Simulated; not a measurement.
MnAu4:

```
CELL_PARAMETERS angstrom
-3.26528 3.26528 2.00106
3.26528 -3.26528 2.00106
3.26528 3.26528 -2.00106
ATOMIC_POSITIONS crystal
Au 0.60154 0.20461 0.80616
Au 0.79539 0.60154 0.39693
Au 0.20461 0.39846 0.60307
Au 0.39846 0.79539 0.19384
Mn 0.00000 0.00000 0.00000
```

The cell is a database's computed one.

* Program: an electronic-structure code
* Task: relaxation of cell and atoms
* Functional: PBEsol
* Dispersion: D4
* Potentials or basis: built-in PAW
* Cutoff: 420 eV (not typed: the program's choice for these potentials)
* k mesh: 8 × 8 × 8
* Occupations: fermi-dirac, width 0.05 eV
* Spin: collinear spin, ferromagnetic start
* Starting moments: [0.0, 0.0, 0.0, 0.0, 4.0] μB

At the start: volume 17.07 Å³/atom.

Q: Where does the relaxation end?

A: It ends after 5 steps and the volume is 16.08 Å³/atom (-5.8 %); space group I4/m (No. 87, to 0.05 Å); moment 4.02 μB per cell.

The path:
```csv
step,energy change (eV),largest force (eV/Å),volume (Å³)
1,0.0000,0.0187,85.34
2,-0.1391,0.0092,81.33
3,-0.1451,0.0029,80.24
4,-0.1452,0.0006,80.38
5,-0.1436,0.0006,80.38
```

Final structure:
```
CELL_PARAMETERS angstrom
-3.20130 3.20130 1.96085
3.20130 -3.20130 1.96085
3.20130 3.20130 -1.96085
ATOMIC_POSITIONS crystal
Au 0.60147 0.20476 0.80624
Au 0.79524 0.60147 0.39671
Au 0.20476 0.39853 0.60329
Au 0.39853 0.79524 0.19376
Mn 0.00000 0.00000 0.00000
```

Caveat: the plane-wave basis is chosen anew once the cell has moved, so the energies of steps on either side of that aren't comparable; the PAW data sets come from PBE, with cores solved anew for the run's functional, which leaves a small shift of forces and pressure.

Cost: the PBEsol+D4 cell relaxation behind this (5 atoms in its input) needed 81 s (wall time) on 2 threads of Intel Xeon Platinum 8488C (Sapphire Rapids), with a peak memory of 0.84 GiB. Command: `dft run input.yaml --threads 2 --pin off --max-ram 5632MiB --backend cpu --events-out ev --progress --plain --runs-dir out`. The host was shared with other jobs. The program was a development build.
